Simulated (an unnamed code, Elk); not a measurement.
## TiRu: Fourier components of the all-electron density

```yaml
crystal:
  lattice:
    - [3.06700, 0.00000, 0.00000]
    - [0.00000, 3.06700, 0.00000]
    - [0.00000, 0.00000, 3.06700]
  atoms:
    - { symbol: Ti, position: [0.50000, 0.50000, 0.50000] }
    - { symbol: Ru, position: [0.00000, 0.00000, 0.00000] }
```

Atom numbers follow the list: Ti1, Ru2.

The cell is COD entry 1527977, as deposited and not checked against the literature; nothing was relaxed.

These are results of Elk 11.2.3 with local patches, DFT, PBE, all-electron APW+lo, Dirac cores, scalar-relativistic bands, not measurements.

Numerical set-up: a Γ-centred 11×11×11 k mesh, Fermi–Dirac smearing of 0.0816 eV, R·Kmax = 8 on the mean sphere radius, lmax = 10, no spin polarisation; the unnamed code's LAPW agrees with Elk's plain run of this crystal in finding no gap (where the two part, Elk's levels and gaps are left out).

|F| is in electrons for the cell listed above (2 atoms), for atoms at rest (no thermal factor, no anomalous dispersion); h k l refer to that cell's reciprocal vectors, one member of each set of equal d and |F|.

```tsv
h k l	count	d (Å)	sin θ/λ (1/Å)	F modulus (e)
1 0 0	6	3.0670	0.163	19.91
0 1 -1	12	2.1687	0.231	48.09
1 1 -1	8	1.7707	0.282	?
2 0 0	6	1.5335	0.326	41.04
1 0 2	24	1.3716	0.365	15.50
1 1 2	24	1.2521	0.399	36.80
0 2 -2	12	1.0843	0.461	33.68
1 2 -2	24	1.0223	0.489	13.78
0 3 0	6	1.0223	0.489	13.64
3 0 -1	24	0.9699	0.516	?
3 1 1	24	0.9247	0.541	13.08
2 -2 2	8	0.8854	0.565	29.68
2 3 0	24	0.8506	0.588	12.55
1 -2 -3	48	0.8197	0.610	?
0 4 0	6	0.7668	0.652	26.84
2 -2 -3	24	0.7439	0.672	11.64
4 0 1	24	0.7439	0.672	11.56
4 1 -1	24	0.7229	0.692	25.92
3 3 0	12	0.7229	0.692	26.01
3 3 1	24	0.7036	0.711	11.21
```

Fill in the row 1 1 -1.

|F| = 17.00 e.

Fill in the row 1 -2 -3.

|F| = 28.19 e.

Fill in the row 3 0 -1.

|F| = 31.24 e.

What is F(000)?

The number of electrons in the cell, 66.

Wall time with 2 atoms in the input: unnamed code, 43 s on one thread of Arm Neoverse V1. Some hosts were shared, and the unnamed code was a development build.
